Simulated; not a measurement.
## A series in volume scale on ZrRu

Periodic Kohn-Sham DFT of a crystal at fixed atoms, scaled to volume_scale times the given cell; pressure positive in compression, energy less spherical unpolarised free atoms, largest_vzz the field gradient of largest size among the nuclei. The results are calculated, by an electronic-structure code.

The cell before it is scaled or strained (space group Pm-3m, No. 221):
```
CELL_PARAMETERS angstrom
3.25000 0.00000 0.00000
0.00000 3.25000 0.00000
0.00000 0.00000 3.25000
ATOMIC_POSITIONS crystal
Zr 0.50000 0.50000 0.50000
Ru 0.00000 0.00000 0.00000
```

Settings of every row: method all-electron PAW; functional PBEsol; relativity scalar; k mesh 13x13x13; filling fermi-dirac; smearing width 0.08 eV; nucleus gaussian.

Atom start moment: 0 on all atoms.

| row | volume scale | V (Å³/atom) | pressure (GPa) |
| --- | --- | --- | --- |
| 1 | 0.94 | 16.134 | 9.947 |
| 2 | 0.96 | 16.478 | 5.118 |
| 3 | 0.98 | 16.821 | 0.765 |
| 4 | 0.99 | 16.992 | ? |
| 5 | 1 | 17.164 | -3.158 |
| 6 | 1.01 | 17.336 | -4.97 |
| 7 | 1.02 | 17.507 | -6.689 |
| 8 | 1.04 | 17.851 | -9.865 |
| 9 | 1.06 | 18.194 | -12.719 |

Question: what pressure should row 4 give?

Worked fit of pressure. Take u = (V_r/V)^(2/3) − 1 with V_r = 17.25 Å³ an atom, which is twice the finite (Eulerian) strain; such expansions in the strain, on which the Birch-Murnaghan equation of state is built, carry the rest volume and the bulk modulus. The shown rows have u = 0.0456, 0.03099, 0.01693, 0.00334, -0.00331, -0.00981, -0.02257, -0.0349. Least squares give pressure = −4.0764 + 273.542 × u + 745.13 × u² GPa; a straight line predicts inner rows, each left out in turn, worse (root mean square 0.39 against 0.0047 GPa). The rows lie off it by 0.000, 0.002, -0.003, -0.004, 0.004, -0.001, 0.006, -0.004 (root mean square 0.0035 GPa). The pressure vanishes at u = 0.0143, or V = 16.89 Å³ an atom, and there the bulk modulus at fixed shape and fractions is B = −V dP/dV = (2/3)(1 + u) dP/du = 199 GPa. The withheld row has u = 0.0101, so the fit gives −4.0764 + 273.542 × (0.0101) + 745.13 × (0.0101)² = -1.238 GPa.

The calculation gave -1.249 GPa. The fit lies 0.011 GPa (0.049 % of the column's range) above it; its largest miss of a shown row is 0.006 GPa.

Cost: 9 timed runs behind this (inputs of 2 atoms) took 12 to 18 s of wall time each (median 14 s), on one thread of Intel Xeon 6975P-C (Granite Rapids) or Intel Xeon Platinum 8488C (Sapphire Rapids). Launch command: `dft run input.yaml --threads 1 --pin off --max-ram 3072MiB --backend cpu --events-out ev --progress --plain --runs-dir out`. The hosts were shared with other jobs. The program was a development build.
